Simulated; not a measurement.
**Stress against strain in TiO2**

```yaml
crystal:
  lattice:
    - [-1.89250, 1.89250, 4.75700]
    - [1.89250, -1.89250, 4.75700]
    - [1.89250, 1.89250, -4.75700]
  atoms:
    - { symbol: Ti, position: [0.00000, 0.00000, 0.00000] }
    - { symbol: Ti, position: [0.75000, 0.25000, 0.50000] }
    - { symbol: O, position: [0.20660, 0.20660, 0.00000] }
    - { symbol: O, position: [0.95660, 0.45660, 0.50000] }
    - { symbol: O, position: [0.54340, 0.04340, 0.50000] }
    - { symbol: O, position: [0.79340, 0.79340, 0.00000] }
```

Atom numbers follow the list: Ti1, Ti2, O3, O4, O5, O6.

The cell comes from COD entry 9009086, which wasn't checked; take it as a given geometry.

Theory: DFT, PBE, all-electron LAPW, scalar-relativistic.

Settings: a Γ-centred 13×13×13 k mesh, Fermi–Dirac smearing of 0.08 eV, basis error target 1 meV/atom, no spin polarisation.

The strain is applied along the Cartesian axes of the cell as listed (γ is the engineering shear, twice εxy = εyz = εzx). Fractional coordinates are held (clamped ions).

σ is the change of stress from the unstrained cell, whose pressure is 5.95 GPa (positive in compression); in σ tension is positive, so slopes are stress–strain coefficients at that pressure.

Only quantities that a quadratic follows smoothly over the whole series are listed; rougher ones are left out.

```
      γ  σxy (GPa)  σyz (GPa)
-0.0300      -1.70      -2.94
-0.0200      -1.14      -1.97
-0.0100      -0.57      -0.99
 0.0000       0.00       0.00
 0.0100       0.58       0.99
 0.0300       1.77       3.00
```

(1) Fit the series and read off the stiffness at zero strain.

(2) One run, at γ = 0.0200, is withheld. Predict its row.

Answers

(1) Least-squares fits y = p0 + p1 x + p2 x² to the rows give σxy (GPa): p1 = 57.8, p2 = 38; σyz (GPa): p1 = 99, p2 = 36.

(2) The fits give 1.17, 1.99; the run gave 1.17, 1.99.

Timing: 7 timed runs behind this (inputs of 6 atoms) took 3.2 to 6.3 min of wall time each (median 5.2 min), on 2 threads of Arm Neoverse V2 or Intel Xeon Platinum 8488C (Sapphire Rapids). Launch command: `dft run input.yaml --threads 2 --pin off --max-ram 6144MiB --backend cpu --events-out ev --progress --plain --runs-dir out`. The hosts were shared, and the program was a development build.
